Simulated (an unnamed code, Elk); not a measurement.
## Bonding profile in BeNi

```
CELL_PARAMETERS angstrom
2.58700 0.00000 0.00000
0.00000 2.58700 0.00000
0.00000 0.00000 2.58700
ATOMIC_POSITIONS crystal
Be 0.00000 0.00000 0.00000
Ni 0.50000 0.50000 0.50000
```

Atoms are numbered in the order listed.

Structure from Materials Project entry mp-1033 (possibly hypothetical), not relaxed further.

Spin polarisation is left out, and whether a magnetic state lies lower isn't shown here.

Level of theory: DFT, PBE, all-electron APW+lo, Dirac cores, scalar-relativistic bands in Elk 11.2.3 with local patches.

The runs use a Γ-centred 11×11×11 k mesh, Fermi–Dirac smearing of 0.0544 eV, R·Kmax = 8 on the mean sphere radius, lmax = 10, no spin polarisation; the unnamed code's LAPW agrees with Elk's plain run of this crystal in finding no gap (where the two part, Elk's levels and gaps are left out).

The line runs from the nucleus of Be1 to its nearest neighbour, Ni2 or a periodic image of it, 2.240 Å away.

Sphere radii: Be 1.66, Ni 2.22 bohr.

The ELF can kink where the line crosses a sphere's surface.

Rows next to the minimum are withheld:

```json
{"x (Å)": "0.076", "density (e/Å³)": "76", "ELF": "1.00"}
{"x (Å)": "0.190", "density (e/Å³)": "14.9", "ELF": "1.00"}
{"x (Å)": "0.304", "density (e/Å³)": "3.24", "ELF": "0.89"}
{"x (Å)": "0.418", "density (e/Å³)": "0.87", "ELF": "0.14"}
{"x (Å)": "1.101", "density (e/Å³)": "0.352", "ELF": "0.30"}
{"x (Å)": "1.215", "density (e/Å³)": "0.43", "ELF": "0.23"}
{"x (Å)": "1.329", "density (e/Å³)": "0.6", "ELF": "0.20"}
{"x (Å)": "1.443", "density (e/Å³)": "0.996", "ELF": "0.24"}
{"x (Å)": "1.557", "density (e/Å³)": "1.99", "ELF": "0.38"}
{"x (Å)": "1.671", "density (e/Å³)": "4.64", "ELF": "0.59"}
{"x (Å)": "1.785", "density (e/Å³)": "11.6", "ELF": "0.76"}
{"x (Å)": "1.899", "density (e/Å³)": "26.8", "ELF": "0.77"}
{"x (Å)": "2.013", "density (e/Å³)": "48.1", "ELF": "0.27"}
{"x (Å)": "2.126", "density (e/Å³)": "403", "ELF": "0.80"}
```

Q: Where is the density lowest on the line, and how low?

A: 0.29 e/Å³, about 0.72 Å from Be1, where the ELF is 0.20.

Wall-clock with 2 atoms in the input: unnamed code, 10 s, on one thread (processor not recorded). Time covers all that its run computed. The unnamed code was a development build.
